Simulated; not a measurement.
# SnS: the cost of one run

Program: an electronic-structure code. Level of theory: DFT LDA, scalar-relativistic, plane waves, PAW. These are calculated values, not measurements.

3 further runs of the same task are left out: 3 set aside as unsound or not needed.

## Step 1: The system as given

Symmetry: Fm-3m, No. 225, cubic system. Conventional cell: a = 5.689 Å, b = 5.689 Å, c = 5.689 Å, α = 90.00°, β = 90.00°, γ = 90.00°. Sn (site symmetry m-3m) is surrounded by 6 S at 2.84 Å. Around S (site symmetry m-3m) lie 6 Sn at 2.84 Å.

As a file:

```cif
data_structure
_symmetry_space_group_name_H-M 'P 1'
_symmetry_Int_Tables_number 1
_cell_length_a 4.0228
_cell_length_b 4.0228
_cell_length_c 4.0228
_cell_angle_alpha 60.000
_cell_angle_beta 60.000
_cell_angle_gamma 60.000
_cell_volume 46.03
loop_
_atom_site_label
_atom_site_type_symbol
_atom_site_fract_x
_atom_site_fract_y
_atom_site_fract_z
_atom_site_occupancy
Sn1 Sn 0.50000 0.50000 0.50000 1
S1 S 0.00000 0.00000 0.00000 1
```

It is the result of an earlier relaxation at this level (volume 23.02 Å³/atom; gap on the mesh: 0.72 eV).

## Step 2: The cell under 50 GPa

What is minimised here is the enthalpy; the energy can go up as the cell is squeezed.

The input, input.yaml:

```yaml
crystal:
  lattice:
    - [0.0, 2.8445139836, 2.8445139836]
    - [2.8445139836, 0.0, 2.8445139836]
    - [2.8445139836, 2.8445139836, 0.0]
  atoms:
    - { symbol: Sn, position: [0.5, 0.5, 0.5] }
    - { symbol: S, position: [0.0, 0.0, 0.0] }
basis:
  ecutwfc: 420
kpoints:
  mp_grid: { grid: [8, 8, 8] }
hamiltonian:
  xc: lda
scf:
  occupations: { method: fixed }
output:
  forces: true
  stress: true
  eigenvalues: true
relax:
  adjacent_minimum: "off"
  f_tol: 0.001
  max_steps: 60
  cell: { stress_tol: 0.02, p_target: 50.0 }
```

Launch:

```console
> dft run input.yaml --threads 1 --pin off --max-ram 3072MiB --backend cpu --events-out ev --progress --plain --runs-dir out
```

What time and memory should one allow on 1 thread of Intel Xeon Platinum 8488C (Sapphire Rapids), shared host?

About 5.5 s, with a peak of 0.36 GiB.
